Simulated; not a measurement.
The system is Ti2AlC.

```
CELL_PARAMETERS angstrom
3.05745 0.00000 0.00000
-1.52872 2.64783 0.00000
0.00000 0.00000 13.68598
ATOMIC_POSITIONS crystal
Ti 0.33333 0.66667 0.41599
Ti 0.66667 0.33333 0.91599
Ti 0.66667 0.33333 0.58401
Ti 0.33333 0.66667 0.08401
Al 0.66667 0.33333 0.25000
Al 0.33333 0.66667 0.75000
C 0.00000 0.00000 0.50000
C 0.00000 0.00000 0.00000
```

The cell comes from a database or a generator and needn't be the stable form of this composition.

Base run:

```yaml
Program: an electronic-structure code
Functional: PBEsol
Potentials_or_basis: built-in PAW
Cutoff: "420 eV (not typed: the program's choice for these potentials)"
k_mesh: 10 × 10 × 2
Occupations: fermi-dirac, width 0.05 eV
Spin: no spin polarisation
Hubbard_terms: Ti d U = 8 eV
```

Its results: band gap on the k mesh none (metal or under the smearing width); pressure 6.0 GPa; largest force 1.000 eV/Å.

Question: The run is repeated on the same cell with these changes: hubbard terms from Ti d U = 8 eV to Ti d U = 2 eV. What comes out?

Answer: Band gap on the k mesh none (metal or under the smearing width); pressure -1.5 GPa; largest force 0.162 eV/Å.

Caveats: U without spin polarisation on a metal has little footing; the PAW data sets come from PBE, with cores solved anew for the run's functional, which leaves a small shift of forces and pressure; the U is typed as a test and isn't derived for this compound; the density of states is complete only up to the lowest level of the last band computed.

Of two timed runs behind this (inputs of 8 atoms), the shorter needed 8.9 s of wall time and the longer 10 s, on 4 threads of Arm Neoverse V1. Launch command: `dft run input.yaml --threads 4 --pin off --max-ram 11264MiB --backend cpu --events-out ev --progress --plain --runs-dir out`. The hosts were shared with other jobs. The program was a development build.
